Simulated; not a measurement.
Relativistic treatment of MgRh

```
Mg Rh
1.0
     3.09920    0.00000    0.00000
     0.00000    3.09920    0.00000
     0.00000    0.00000    3.09920
Mg Rh
1 1
Direct
  0.00000 0.00000 0.00000
  0.50000 0.50000 0.50000
```

Atoms are numbered in the order listed.

The cell is COD entry 1539836, as deposited and not checked against the literature; nothing was relaxed.

Spin polarisation is left out, and whether a magnetic state lies lower isn't shown here.

One fixed cell is solved with PBE by full-potential LAPW under different relativistic treatments. Pressure is positive in compression.

Settings: a Γ-centred 13×13×13 k mesh, Fermi–Dirac smearing of 0.05 eV, basis error target 0.25 meV/atom, no spin polarisation.

```tsv
setting	P (GPa)
scalar-relativistic	2.70
non-relativistic	?
with spin–orbit coupling	?
scalar-relativistic, point nuclei	2.69
```

Question: Fill in "P (GPa)" for the row "non-relativistic".

Answer: 5.72.

Question: Give the missing entry: row "with spin–orbit coupling", column "P (GPa)".

Answer: 2.75.

Run times: 4 timed runs behind this (inputs of 2 atoms) took 18 s to 3.5 min of wall time each, on one thread (processor not recorded). The program was a development build.
